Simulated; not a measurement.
NiO2:

```xyz
3
Lattice="2.4377 -1.4070 0.0000 2.4377 1.4070 0.0000 -1.6073 0.0000 4.5253" Properties=species:S:1:pos:R:3 pbc="T T T"
Ni    0.0000    0.0000    0.0000
O     0.0413    0.0000    3.4800
O     3.2268    0.0000    1.0453
```

| Quantity | Value |
| --- | --- |
| Program | unnamed code |
| Task | single point |
| Functional | PBEsol |
| Potentials or basis | built-in PAW |
| Cutoff | 420 eV (not typed: the program's choice for these potentials) |
| k mesh | 11 × 11 × 6 |
| Occupations | fermi-dirac, width 0.05 eV |
| Spin | collinear spin, ferromagnetic start |
| Starting moments | [1.0, 0.0, 0.0] μB |

On this cell: pressure -17.4 GPa; largest force 2.117 eV/Å; net moment 0.00 μB per cell; band gap on the k mesh 0.67 eV, indirect (least direct gap 0.82 eV).

The same run follows on a disturbed copy (atoms moved at random, drawn with an rms of 0.05 Å):

```
Ni O
1.0
     2.43770   -1.40705    0.00000
     2.43770    1.40705    0.00000
    -1.60732    0.00000    4.52531
Ni O
1 2
Cartesian
  0.0236 -0.0304 0.0303
  0.0590 0.0141 3.4860
  3.2365 -0.0007 1.1211
```

What does the disturbed cell give?

The energy moves by +59.8 meV/atom; pressure -20.4 GPa; largest force 2.708 eV/Å; net moment 0.00 μB per cell; band gap on the k mesh 0.60 eV, indirect (least direct gap 0.72 eV).

Forces in eV/Å, atoms in the order of the input:
```
Ni  -0.134  0.618  0.237
O   -0.145 -0.374  2.445
O    0.279 -0.244 -2.682
```

Stress tensor (GPa, compression positive):
```
-17.97   0.15   2.31
  0.15 -16.94   0.68
  2.31   0.68 -26.28
```

Caveats: odd divisions of the mesh miss points on the zone boundary, where band edges often lie, so the gap on the mesh can be too wide; the PAW data sets come from PBE, with cores solved anew for the run's functional, which leaves a small shift of forces and pressure; the starting moments weren't kept; so large a pressure means that the cell lies far from this level's equilibrium, or that cutoff or potentials fall short (some runs); forces of over 1 eV/Å show positions far from the minimum, so gaps and moduli don't describe the material at rest (some runs).

A k mesh can miss the band edges.

Cost: of two timed runs behind this (PBEsol single point; inputs of 3 atoms), the shorter took 18 s of wall time and the longer 59 s, on one thread of Intel Xeon at 2.3 GHz. Launch command: `dft run input.yaml --threads 1 --pin off --max-ram 3584MiB --backend cpu --events-out ev --progress --plain --runs-dir out`. The hosts were shared, and the program was a development build.
